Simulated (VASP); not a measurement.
# MnRh (P4/mmm) in VASP: further runs, part 2 of 8

VASP 6.6.1. Earlier steps stand in the parts before.

### Step 7. Equation of state, PBE, collinear spin, ferromagnetic start, 14.16 Å³/atom

INCAR

```
PREC     = Accurate       # precision mode
ENCUT    = 280            # plane-wave cutoff, eV
EDIFF    = 1E-6           # SCF threshold, eV
ISMEAR   = 1              # smearing method
SIGMA    = 0.1            # smearing width, eV
LREAL    = False          # projectors in reciprocal space
LASPH    = True           # aspherical terms in the spheres
NELM     = 100            # most SCF steps
ALGO     = Normal         # electronic algorithm
ISIF     = 2              # what is computed and relaxed
LWAVE    = False          # write WAVECAR
LCHARG   = False          # write CHGCAR
ISPIN    = 2              # spin polarisation
MAGMOM   = 0.6 4          # initial moments
LORBIT   = 11             # projections on sites
LMAXMIX  = 4              # l up to which the mixer works
GGA      = PE             # functional
ADDGRID  = False
```

KPOINTS

```
Automatic mesh
0
Gamma
  2 2 2
```

POSCAR

```
MnRh
1.0
    2.8064455945      0.0000000000      0.0000000000
    0.0000000000      2.8064455945      0.0000000000
    0.0000000000      0.0000000000      3.5952498172
Rh Mn
1 1
Direct
    0.5000000000      0.5000000000      0.5000000000
    0.0000000000      0.0000000000      0.0000000000
```

Command:

```bash
$ cat potpaw_PBE.64/Rh_pv/POTCAR potpaw_PBE.64/Mn_pv/POTCAR > POTCAR
$ mpirun -np 1 vasp_std > vasp.out
```

Wall time 9.9 s (1 thread of Intel Xeon Platinum 8488C (Sapphire Rapids), shared host); peak memory 0.12 GiB.

These settings aren't checked as converged: the numbers below hold their error.

What came out:

* Free energy: -14.7836 eV
* Band gap on the k mesh: none (metal or under the smearing width)
* Net moment: 2.49 μB per cell
* Site moments: Rh +0.03; Mn +2.10 μB
* Valence electrons inside the program's atomic spheres: Rh 13.75; Mn 11.61

Caveat: the k mesh is coarse (spacing up to 1.12 Å⁻¹), so the values aren't converged; the cutoff is under 1.25 times the usual one of these potentials, so pressure, stress and relaxed cells hold a basis-set (Pulay) error.

### Step 8. Equation of state, PBE, collinear spin, ferromagnetic start, 13.33 Å³/atom

Edit INCAR of step 7 so:

```diff
@@ -1,3 +1,3 @@
 PREC     = Accurate       # precision mode
-ENCUT    = 280            # plane-wave cutoff, eV
+ENCUT    = 340            # plane-wave cutoff, eV
 EDIFF    = 1E-6           # SCF threshold, eV
```

KPOINTS is that of step 7.

POSCAR

```
MnRh
1.0
    2.7508577344      0.0000000000      0.0000000000
    0.0000000000      2.7508577344      0.0000000000
    0.0000000000      0.0000000000      3.5240379453
Rh Mn
1 1
Direct
    0.5000000000      0.5000000000      0.5000000000
    0.0000000000      0.0000000000      0.0000000000
```

Command:

```bash
$ cat potpaw_PBE.64/Rh_pv/POTCAR potpaw_PBE.64/Mn_pv/POTCAR > POTCAR
$ mpirun -np 1 vasp_std > vasp.out
```

Run time: 9.7 s. Hardware: 1 thread of Intel Xeon Platinum 8488C (Sapphire Rapids), shared host; peak memory 0.13 GiB.

These settings aren't checked as converged: the numbers below hold their error.

What came out:

```
Free energy                                           : -14.7918 eV
Pressure                                              : -3.7 GPa
Band gap on the k mesh                                : none (metal or under the smearing width)
Net moment                                            : 2.00 μB per cell
Site moments                                          : Rh +0.20; Mn +1.47 μB
Valence electrons inside the program's atomic spheres : Rh 13.85; Mn 11.69
```

Caveat: the k mesh is coarse (spacing up to 1.14 Å⁻¹), so the values aren't converged.

### Step 9. Equation of state, PBE, collinear spin, ferromagnetic start, 14.16 Å³/atom

INCAR is that of step 8.

KPOINTS is that of step 8.

POSCAR

```
MnRh
1.0
    2.8064455945      0.0000000000      0.0000000000
    0.0000000000      2.8064455945      0.0000000000
    0.0000000000      0.0000000000      3.5952498172
Rh Mn
1 1
Direct
    0.5000000000      0.5000000000      0.5000000000
    0.0000000000      0.0000000000      0.0000000000
```

Potentials or basis: VASP PAW PBE potentials, release 64 (Rh_pv, Mn_pv).

Command:

```bash
$ cat potpaw_PBE.64/Rh_pv/POTCAR potpaw_PBE.64/Mn_pv/POTCAR > POTCAR
$ mpirun -np 1 vasp_std > vasp.out
```

It took 8.1 s on 1 thread of Intel Xeon Platinum 8488C (Sapphire Rapids), shared host; peak memory 0.12 GiB.

The run converged, but some of its settings lie outside the range that counts as converged, so its numbers aren't taken as properties of the crystal.

What came out:

```
Free energy                                           : -14.7943 eV
Pressure                                              : -11.0 GPa
Band gap on the k mesh                                : none (metal or under the smearing width)
Net moment                                            : 2.49 μB per cell
Site moments                                          : Rh +0.03; Mn +2.10 μB
Valence electrons inside the program's atomic spheres : Rh 13.76; Mn 11.61
```

Caveat: the k mesh is coarse (spacing up to 1.12 Å⁻¹), so the values aren't converged.

### Step 10. Equation of state, PBE, collinear spin, ferromagnetic start, 13.33 Å³/atom

Edit INCAR of step 9 so:

```diff
@@ -1,3 +1,3 @@
 PREC     = Accurate       # precision mode
-ENCUT    = 340            # plane-wave cutoff, eV
+ENCUT    = 460            # plane-wave cutoff, eV
 EDIFF    = 1E-6           # SCF threshold, eV
```

KPOINTS is that of step 9.

POSCAR

```
MnRh
1.0
    2.7508577344      0.0000000000      0.0000000000
    0.0000000000      2.7508577344      0.0000000000
    0.0000000000      0.0000000000      3.5240379453
Rh Mn
1 1
Direct
    0.5000000000      0.5000000000      0.5000000000
    0.0000000000      0.0000000000      0.0000000000
```

Command:

```bash
$ cat potpaw_PBE.64/Rh_pv/POTCAR potpaw_PBE.64/Mn_pv/POTCAR > POTCAR
$ mpirun -np 1 vasp_std > vasp.out
```

It took 12 s on 1 thread of Intel Xeon Platinum 8488C (Sapphire Rapids), shared host; peak memory 0.14 GiB.

The run converged, but some of its settings lie outside the range that counts as converged, so its numbers aren't taken as properties of the crystal.

Results:

```
Free energy                                           : -14.7867 eV
Pressure                                              : -2.7 GPa
Band gap on the k mesh                                : none (metal or under the smearing width)
Net moment                                            : 2.00 μB per cell
Site moments                                          : Rh +0.20; Mn +1.47 μB
Valence electrons inside the program's atomic spheres : Rh 13.85; Mn 11.70
```

Caveat: the k mesh is coarse (spacing up to 1.14 Å⁻¹), so the values aren't converged.

### Step 11. Equation of state, PBE, collinear spin, ferromagnetic start, 14.16 Å³/atom

INCAR is that of step 10.

KPOINTS is that of step 10.

POSCAR

```
MnRh
1.0
    2.8064455945      0.0000000000      0.0000000000
    0.0000000000      2.8064455945      0.0000000000
    0.0000000000      0.0000000000      3.5952498172
Rh Mn
1 1
Direct
    0.5000000000      0.5000000000      0.5000000000
    0.0000000000      0.0000000000      0.0000000000
```

Command:

```bash
$ cat potpaw_PBE.64/Rh_pv/POTCAR potpaw_PBE.64/Mn_pv/POTCAR > POTCAR
$ mpirun -np 1 vasp_std > vasp.out
```

Wall time 10 s (1 thread of Intel Xeon Platinum 8488C (Sapphire Rapids), shared host); peak memory 0.14 GiB.

These settings aren't checked as converged: the numbers below hold their error.

What came out:

- Free energy: -14.7885 eV
- Pressure: -10.1 GPa
- Band gap on the k mesh: none (metal or under the smearing width)
- Net moment: 2.49 μB per cell
- Site moments: Rh +0.03; Mn +2.10 μB
- Valence electrons inside the program's atomic spheres: Rh 13.76; Mn 11.61

Caveat: the k mesh is coarse (spacing up to 1.12 Å⁻¹), so the values aren't converged.

### Step 12. Equation of state, PBE, collinear spin, ferromagnetic start, 13.33 Å³/atom

Edit INCAR of step 11 so:

```diff
@@ -1,3 +1,3 @@
 PREC     = Accurate       # precision mode
-ENCUT    = 460            # plane-wave cutoff, eV
+ENCUT    = 520            # plane-wave cutoff, eV
 EDIFF    = 1E-6           # SCF threshold, eV
```

KPOINTS is that of step 11.

POSCAR

```
MnRh
1.0
    2.7508577344      0.0000000000      0.0000000000
    0.0000000000      2.7508577344      0.0000000000
    0.0000000000      0.0000000000      3.5240379453
Rh Mn
1 1
Direct
    0.5000000000      0.5000000000      0.5000000000
    0.0000000000      0.0000000000      0.0000000000
```

Potentials or basis: VASP PAW PBE potentials, release 64 (Rh_pv, Mn_pv).

Command:

```bash
$ cat potpaw_PBE.64/Rh_pv/POTCAR potpaw_PBE.64/Mn_pv/POTCAR > POTCAR
$ mpirun -np 1 vasp_std > vasp.out
```

It took 14 s on 1 thread of Intel Xeon Platinum 8488C (Sapphire Rapids), shared host; peak memory 0.14 GiB.

The run converged, but some of its settings lie outside the range that counts as converged, so its numbers aren't taken as properties of the crystal.

Results:

```yaml
Free_energy: -14.7871 eV
Pressure: -2.4 GPa
Band_gap_on_the_k_mesh: none (metal or under the smearing width)
Net_moment: 2.00 μB per cell
Site_moments: Rh +0.20; Mn +1.47 μB
Valence_electrons_inside_the_program's_atomic_spheres: Rh 13.85; Mn 11.70
```

Caveat: the k mesh is coarse (spacing up to 1.14 Å⁻¹), so the values aren't converged.

### Step 13. Equation of state, PBE, collinear spin, ferromagnetic start, 14.16 Å³/atom

INCAR is that of step 12.

KPOINTS is that of step 12.

POSCAR

```
MnRh
1.0
    2.8064455945      0.0000000000      0.0000000000
    0.0000000000      2.8064455945      0.0000000000
    0.0000000000      0.0000000000      3.5952498172
Rh Mn
1 1
Direct
    0.5000000000      0.5000000000      0.5000000000
    0.0000000000      0.0000000000      0.0000000000
```

Command:

```bash
$ cat potpaw_PBE.64/Rh_pv/POTCAR potpaw_PBE.64/Mn_pv/POTCAR > POTCAR
$ mpirun -np 1 vasp_std > vasp.out
```

Run time: 11 s. Hardware: 1 thread of Intel Xeon Platinum 8488C (Sapphire Rapids), shared host; peak memory 0.15 GiB.

These settings aren't checked as converged: the numbers below hold their error.

Results:

| Property | Result |
| --- | --- |
| Free energy | -14.7894 eV |
| Pressure | -9.8 GPa |
| Band gap on the k mesh | none (metal or under the smearing width) |
| Net moment | 2.49 μB per cell |
| Site moments | Rh +0.03; Mn +2.10 μB |
| Valence electrons inside the program's atomic spheres | Rh 13.76; Mn 11.61 |

Caveat: the k mesh is coarse (spacing up to 1.12 Å⁻¹), so the values aren't converged.

### Step 14. Equation of state, PBE, collinear spin, ferromagnetic start, 13.33 Å³/atom

Edit INCAR of step 13 so:

```diff
@@ -1,3 +1,3 @@
 PREC     = Accurate       # precision mode
-ENCUT    = 520            # plane-wave cutoff, eV
+ENCUT    = 650            # plane-wave cutoff, eV
 EDIFF    = 1E-6           # SCF threshold, eV
```

KPOINTS is that of step 13.

POSCAR

```
MnRh
1.0
    2.7508577344      0.0000000000      0.0000000000
    0.0000000000      2.7508577344      0.0000000000
    0.0000000000      0.0000000000      3.5240379453
Rh Mn
1 1
Direct
    0.5000000000      0.5000000000      0.5000000000
    0.0000000000      0.0000000000      0.0000000000
```

Command:

```bash
$ cat potpaw_PBE.64/Rh_pv/POTCAR potpaw_PBE.64/Mn_pv/POTCAR > POTCAR
$ mpirun -np 1 vasp_std > vasp.out
```

Run time: 16 s. Hardware: 1 thread of Intel Xeon Platinum 8488C (Sapphire Rapids), shared host; peak memory 0.16 GiB.

These settings aren't checked as converged: the numbers below hold their error.

Results:

| Quantity | Value |
| --- | --- |
| Free energy | -14.7872 eV |
| Pressure | -2.5 GPa |
| Band gap on the k mesh | none (metal or under the smearing width) |
| Net moment | 2.00 μB per cell |
| Site moments | Rh +0.20; Mn +1.47 μB |
| Valence electrons inside the program's atomic spheres | Rh 13.85; Mn 11.70 |

Caveat: the k mesh is coarse (spacing up to 1.14 Å⁻¹), so the values aren't converged.

### Step 15. Equation of state, PBE, collinear spin, ferromagnetic start, 14.16 Å³/atom

INCAR is that of step 14.

KPOINTS is that of step 14.

POSCAR

```
MnRh
1.0
    2.8064455945      0.0000000000      0.0000000000
    0.0000000000      2.8064455945      0.0000000000
    0.0000000000      0.0000000000      3.5952498172
Rh Mn
1 1
Direct
    0.5000000000      0.5000000000      0.5000000000
    0.0000000000      0.0000000000      0.0000000000
```

Potentials or basis: VASP PAW PBE potentials, release 64 (Rh_pv, Mn_pv).

Command:

```bash
$ cat potpaw_PBE.64/Rh_pv/POTCAR potpaw_PBE.64/Mn_pv/POTCAR > POTCAR
$ mpirun -np 1 vasp_std > vasp.out
```

Wall time 13 s (1 thread of Intel Xeon Platinum 8488C (Sapphire Rapids), shared host); peak memory 0.16 GiB.

The run converged, but some of its settings lie outside the range that counts as converged, so its numbers aren't taken as properties of the crystal.

What came out:

* Free energy: -14.7893 eV
* Pressure: -9.9 GPa
* Band gap on the k mesh: none (metal or under the smearing width)
* Net moment: 2.49 μB per cell
* Site moments: Rh +0.03; Mn +2.10 μB
* Valence electrons inside the program's atomic spheres: Rh 13.77; Mn 11.61

Caveat: the k mesh is coarse (spacing up to 1.12 Å⁻¹), so the values aren't converged.

### Step 16. Equation of state, PBE, collinear spin, ferromagnetic start, 14.16 Å³/atom

Edit INCAR of step 15 so:

```diff
@@ -1,3 +1,3 @@
 PREC     = Accurate       # precision mode
-ENCUT    = 650            # plane-wave cutoff, eV
+ENCUT    = 220            # plane-wave cutoff, eV
 EDIFF    = 1E-6           # SCF threshold, eV
```

KPOINTS

```
Automatic mesh
0
Gamma
  4 4 3
```

POSCAR is that of step 15.

Command:

```bash
$ cat potpaw_PBE.64/Rh_pv/POTCAR potpaw_PBE.64/Mn_pv/POTCAR > POTCAR
$ mpirun -np 1 vasp_std > vasp.out
```

It took 9.4 s on 1 thread of Intel Xeon Platinum 8488C (Sapphire Rapids), shared host; peak memory 0.11 GiB.

The run converged, but a check on its numbers failed (symmetry, net force, bounds or a known fault of this set-up), so they aren't taken as properties of the crystal.

Caveat: the k mesh is coarse (spacing up to 0.58 Å⁻¹), so the values aren't converged; the cutoff lies under the usual one of these potentials, so the numbers hold a large basis-set error; the cell as given lies far from equilibrium.

### Step 17. Equation of state, PBE, collinear spin, ferromagnetic start, 13.33 Å³/atom

Edit INCAR of step 16 so:

```diff
@@ -1,3 +1,3 @@
 PREC     = Accurate       # precision mode
-ENCUT    = 220            # plane-wave cutoff, eV
+ENCUT    = 280            # plane-wave cutoff, eV
 EDIFF    = 1E-6           # SCF threshold, eV
```

KPOINTS is that of step 16.

POSCAR

```
MnRh
1.0
    2.7508577344      0.0000000000      0.0000000000
    0.0000000000      2.7508577344      0.0000000000
    0.0000000000      0.0000000000      3.5240379453
Rh Mn
1 1
Direct
    0.5000000000      0.5000000000      0.5000000000
    0.0000000000      0.0000000000      0.0000000000
```

Command:

```bash
$ cat potpaw_PBE.64/Rh_pv/POTCAR potpaw_PBE.64/Mn_pv/POTCAR > POTCAR
$ mpirun -np 1 vasp_std > vasp.out
```

Wall time 6.5 s (1 thread of Intel Xeon Platinum 8488C (Sapphire Rapids), shared host); peak memory 0.13 GiB.

The run converged, but some of its settings lie outside the range that counts as converged, so its numbers aren't taken as properties of the crystal.

What came out:

| Quantity | Value |
| --- | --- |
| Free energy | -16.4054 eV |
| Band gap on the k mesh | none (metal or under the smearing width) |
| Net moment | 2.28 μB per cell |
| Site moments | Rh +0.03; Mn +2.22 μB |
| Valence electrons inside the program's atomic spheres | Rh 13.82; Mn 11.66 |

Caveat: the k mesh is coarse (spacing up to 0.59 Å⁻¹), so the values aren't converged; the cutoff is under 1.25 times the usual one of these potentials, so pressure, stress and relaxed cells hold a basis-set (Pulay) error.

### Step 18. Equation of state, PBE, collinear spin, ferromagnetic start, 14.16 Å³/atom

INCAR is that of step 17.

KPOINTS is that of step 17.

POSCAR

```
MnRh
1.0
    2.8064455945      0.0000000000      0.0000000000
    0.0000000000      2.8064455945      0.0000000000
    0.0000000000      0.0000000000      3.5952498172
Rh Mn
1 1
Direct
    0.5000000000      0.5000000000      0.5000000000
    0.0000000000      0.0000000000      0.0000000000
```

Potentials or basis: VASP PAW PBE potentials, release 64 (Rh_pv, Mn_pv).

Command:

```bash
$ cat potpaw_PBE.64/Rh_pv/POTCAR potpaw_PBE.64/Mn_pv/POTCAR > POTCAR
$ mpirun -np 1 vasp_std > vasp.out
```

Wall time 9.7 s (1 thread of Intel Xeon Platinum 8488C (Sapphire Rapids), shared host); peak memory 0.12 GiB.

The run converged, but some of its settings lie outside the range that counts as converged, so its numbers aren't taken as properties of the crystal.

What came out:

```yaml
Free_energy: -16.4314 eV
Band_gap_on_the_k_mesh: none (metal or under the smearing width)
Net_moment: 3.56 μB per cell
Site_moments: Rh +0.17; Mn +3.31 μB
Valence_electrons_inside_the_program's_atomic_spheres: Rh 13.77; Mn 11.56
```

Caveat: the k mesh is coarse (spacing up to 0.58 Å⁻¹), so the values aren't converged; the cutoff is under 1.25 times the usual one of these potentials, so pressure, stress and relaxed cells hold a basis-set (Pulay) error.

### Step 19. Equation of state, PBE, collinear spin, ferromagnetic start, 13.33 Å³/atom

Edit INCAR of step 18 so:

```diff
@@ -1,3 +1,3 @@
 PREC     = Accurate       # precision mode
-ENCUT    = 280            # plane-wave cutoff, eV
+ENCUT    = 340            # plane-wave cutoff, eV
 EDIFF    = 1E-6           # SCF threshold, eV
```

KPOINTS is that of step 18.

POSCAR

```
MnRh
1.0
    2.7508577344      0.0000000000      0.0000000000
    0.0000000000      2.7508577344      0.0000000000
    0.0000000000      0.0000000000      3.5240379453
Rh Mn
1 1
Direct
    0.5000000000      0.5000000000      0.5000000000
    0.0000000000      0.0000000000      0.0000000000
```

Command:

```bash
$ cat potpaw_PBE.64/Rh_pv/POTCAR potpaw_PBE.64/Mn_pv/POTCAR > POTCAR
$ mpirun -np 1 vasp_std > vasp.out
```

It took 9.9 s on 1 thread of Intel Xeon Platinum 8488C (Sapphire Rapids), shared host; peak memory 0.13 GiB.

These settings aren't checked as converged: the numbers below hold their error.

What came out:

```yaml
Free_energy: -16.4108 eV
Pressure: -7.4 GPa
Band_gap_on_the_k_mesh: none (metal or under the smearing width)
Net_moment: 2.28 μB per cell
Site_moments: Rh +0.03; Mn +2.22 μB
Valence_electrons_inside_the_program's_atomic_spheres: Rh 13.83; Mn 11.65
```

Caveat: the k mesh is coarse (spacing up to 0.59 Å⁻¹), so the values aren't converged.

### Step 20. Equation of state, PBE, collinear spin, ferromagnetic start, 14.16 Å³/atom

INCAR is that of step 19.

KPOINTS is that of step 19.

POSCAR

```
MnRh
1.0
    2.8064455945      0.0000000000      0.0000000000
    0.0000000000      2.8064455945      0.0000000000
    0.0000000000      0.0000000000      3.5952498172
Rh Mn
1 1
Direct
    0.5000000000      0.5000000000      0.5000000000
    0.0000000000      0.0000000000      0.0000000000
```

Command:

```bash
$ cat potpaw_PBE.64/Rh_pv/POTCAR potpaw_PBE.64/Mn_pv/POTCAR > POTCAR
$ mpirun -np 1 vasp_std > vasp.out
```

It took 15 s on 1 thread of Intel Xeon Platinum 8488C (Sapphire Rapids), shared host; peak memory 0.13 GiB.

These settings aren't checked as converged: the numbers below hold their error.

Results:

| Item | Value |
| --- | --- |
| Free energy | -16.4395 eV |
| Pressure | -6.3 GPa |
| Band gap on the k mesh | none (metal or under the smearing width) |
| Net moment | 3.56 μB per cell |
| Site moments | Rh +0.17; Mn +3.31 μB |
| Valence electrons inside the program's atomic spheres | Rh 13.78; Mn 11.56 |

Caveat: the k mesh is coarse (spacing up to 0.58 Å⁻¹), so the values aren't converged.

### Step 21. Equation of state, PBE, collinear spin, ferromagnetic start, 13.33 Å³/atom

Edit INCAR of step 20 so:

```diff
@@ -1,3 +1,3 @@
 PREC     = Accurate       # precision mode
-ENCUT    = 340            # plane-wave cutoff, eV
+ENCUT    = 460            # plane-wave cutoff, eV
 EDIFF    = 1E-6           # SCF threshold, eV
```

KPOINTS is that of step 20.

POSCAR

```
MnRh
1.0
    2.7508577344      0.0000000000      0.0000000000
    0.0000000000      2.7508577344      0.0000000000
    0.0000000000      0.0000000000      3.5240379453
Rh Mn
1 1
Direct
    0.5000000000      0.5000000000      0.5000000000
    0.0000000000      0.0000000000      0.0000000000
```

Potentials or basis: VASP PAW PBE potentials, release 64 (Rh_pv, Mn_pv).

Command:

```bash
$ cat potpaw_PBE.64/Rh_pv/POTCAR potpaw_PBE.64/Mn_pv/POTCAR > POTCAR
$ mpirun -np 1 vasp_std > vasp.out
```

It took 12 s on 1 thread of Intel Xeon Platinum 8488C (Sapphire Rapids), shared host; peak memory 0.14 GiB.

The run converged, but some of its settings lie outside the range that counts as converged, so its numbers aren't taken as properties of the crystal.

What came out:

```yaml
Free_energy: -16.4061 eV
Pressure: -6.5 GPa
Band_gap_on_the_k_mesh: none (metal or under the smearing width)
Net_moment: 2.28 μB per cell
Site_moments: Rh +0.03; Mn +2.22 μB
Valence_electrons_inside_the_program's_atomic_spheres: Rh 13.83; Mn 11.66
```

Caveat: the k mesh is coarse (spacing up to 0.59 Å⁻¹), so the values aren't converged.

(Part 2 of 8 ends here.)
